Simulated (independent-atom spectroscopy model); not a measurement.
**X-ray fluorescence of Fe₅Si₃**

Material: Fe₅Si₃, density 6.635 g/cm³ (from a cell in the Crystallography Open Database). Simulated primary fluorescence of a thick homogeneous sample (Sherman equation, xraylib cascade cross sections); no secondary enhancement or detector response. Only a fixed set of main lines is modelled (Kα, Kβ; from Sc Lℓ, Lη, Lα, Lβ1-4,6,15, Lγ1-3; from Gd Mα and Mβ, which are rough), and Siegbahn partners within 80 eV are merged at their weighted mean. Lines under 1 keV or 0.3 % are left out.

Conditions: 15 keV photons, incidence 45°, take-off 45° from the surface.

```
energy (keV)  assignment  relative intensity  depth (μm)
       6.400    Fe Kα1,2               100.0         8.2
       7.058    Fe Kβ1,3                15.9         9.7
```

The depth is the 1/e sampling depth of each line in this geometry.

No peak is listed for Si: its lines are not excited, lie outside the range or fall under the cut.
